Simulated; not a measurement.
**ZrRu: strain energy, fitted**

ZrRu, Pm-3m, a = 3.270 Å. The structure is a COD entry; whether it is the stable form wasn't checked. The program: PBE, PAW, 420 eV, Γ-centred 14×14×14 mesh on 2 atoms, Gaussian smearing 0.10 eV; no spin polarisation. Series: uniaxial strain along c, with a, b and atoms relaxed; x is the strain in per cent. y is the free energy over the unstrained cell, V0 = 17.485 Å³/atom.

```
x (%) y (meV/atom)
 -4.5         34.08
 -3.0             ?
 -1.5          3.60
  0.0          0.00
  1.5          3.37
  3.0         12.94
  4.5         27.72
```

Fit y = c2 x² + c3 x³ to the other rows, turn c2 into a modulus, and predict the missing energy.

Least squares on the rows shown. y = 1.5276 x² − 0.034688 x³. In eV per unit strain² c2 is 15.28; this is Young's modulus along the axis (E = ½ Y V0 ε²): 2 × 15.28 × 160.2 / (17.485) = 280 GPa. At x = -3.0 the fit asked for gives 14.68 meV/atom. The run gave 14.78 meV/atom, so the fit is 0.10 meV/atom too low, within twice the rms miss on the fitted rows (0.07 meV/atom).

Wall-clock times with 2 atoms in the input, where recorded: PBE single point, 6.4 s; PBE cell relaxation (6 runs), 38 to 73 s each. They ran on one thread (processor not recorded). This isn't a like-for-like benchmark. The program was a development build.
